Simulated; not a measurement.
A run of the program:

input.yaml

```yaml
crystal:
  lattice:
    - [4.0365, 0.0, 0.0]
    - [-2.01825, 3.4957115424, 0.0]
    - [0.0, 0.0, 5.1262]
  atoms:
    - { symbol: Te, position: [0.6666666667, 0.3333333333, 0.75] }
    - { symbol: Te, position: [0.3333333333, 0.6666666667, 0.25] }
    - { symbol: Pd, position: [0.0, 0.0, 0.0] }
hamiltonian:
  xc: pbe
  pseudopotentials: { kind: paw }
kpoints:
  mp_grid: { grid: [8, 8, 5] }
scf:
  occupations: { method: gaussian, width: 0.05 }
output:
  forces: true
  stress: true
  eigenvalues: true
```

Potentials or basis: built-in PAW.

Command:

```bash
$ dft run input.yaml --threads 2 --pin off --max-ram 5632MiB --backend cpu --events-out ev --progress --plain --runs-dir out
```

Hardware: 2 threads of Intel(R) Xeon(R) Processor @ 2.50GHz (Skylake/Cascade Lake), on a shared host.

How long does it take, and how much memory?

It took 4.6 s on 2 threads of Intel(R) Xeon(R) Processor @ 2.50GHz (Skylake/Cascade Lake), on a shared host, peak memory 0.41 GiB. Counts: scf iterations 6, plane waves 1409, k points 40, bands 30.
